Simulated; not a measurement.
**A point defect in BeTe**

Level of theory: DFT PBEsol, scalar-relativistic, plane waves, PAW. Settings: 420 eV cutoff, 2×2×2 k-mesh, shifted by half a step, Gaussian smearing of 0.01 eV, collinear spin in charge -1 alone.

Host crystal, relaxed:

```
Be Te
1.0
     0.00000    2.80296    2.80296
     2.80296    0.00000    2.80296
     2.80296    2.80296    0.00000
Be Te
1 1
Direct
  0.00000 0.00000 0.00000
  0.75000 0.75000 0.75000
```

Supercell of 32 atoms, rows in host cell vectors: -1 3 -1; -1 -1 -1; -1 -1 3. Atoms relax at the host's cell, keeping the symmetry that the supercell leaves at the site. The cell is small, so energies carry finite-size errors of tenths of an eV. The host's Kohn–Sham gap is 1.84 eV. Atoms are taken from and returned to the elements' standard states. Charged cells are corrected for image charges with the computed static dielectric tensor (mean 8.6) and aligned with the host's potential at far atoms (alignment terms reach 0.56 eV; the program doubts the alignment in some charges, where it is up to 0.56 eV). No band-filling term is added, and the Fermi level counts from the host's valence band top.

Spin-orbit coupling is left out, which matters for the bands and energies of heavy elements.

The defect is an interstitial at (0.500, 0.500, 0.500) of the host cell.

| charge | E_f at the valence band top (eV) | over the neutral state (eV) | moment (μB) | largest move (Å) | atoms near the site |
| --- | --- | --- | --- | --- | --- |
| 0 | 3.08 | 0.00 | 0.00 | 0.07 | 4 Te at 2.47 Å, 6 Be at 2.81 Å |
| -1 | 3.48 | 0.41 | 1.00 | 0.09 | 4 Te at 2.52 Å, 6 Be at 2.76 Å |
| -2 | 4.91 | 1.84 | 0.00 | 0.20 | 6 Be at 2.60 Å, 4 Te at 2.63 Å |

Among the charges computed the stable one is 0 at the valence band top, changing to -1 at 0.41 eV, changing to -2 at 1.43 eV. In charge 0, -1 the cell has partly filled bands: a level of the defect may be part filled, the carrier may sit in the host's bands, or levels may cross between the k points, so transitions that involve it are doubtful. Other sites of the defect weren't tried.

Q: Which element is it? Judge by the nearest distance in charge 0 and covalent radii.
A. O
B. Ba
C. Nb
D. Ta
E. Cs

A: A. The nearest neighbour is Te at 2.47 Å, and the summed covalent radii with Te are 3.53 Å for Ba, 3.82 Å for Cs, 3.02 Å for Nb, 2.04 Å for O, 3.08 Å for Ta, so O fits best. Bonds can miss such sums by a tenth of an ångström or more.

Cost: 7 of the runs behind this (inputs of 2 to 33 atoms) needed 3.1 s to 2.6 min of wall time each (median 16 s), on 1 to 4 threads of Arm Neoverse V1 (where recorded). Of these: PBEsol single point (32 atoms), 16 s on 4 threads; PBEsol relaxation (3 runs, 33 atoms), 44 s to 2.6 min each on 4 threads. Launch command of the longest: `dft run input.yaml --threads 4 --pin off --max-ram 6144MiB --backend cpu --events-out ev --progress --plain --runs-dir out`. The times give a sense of scale, and aren't a controlled comparison. Some machines were shared, so the times are rough. The program was a development build.
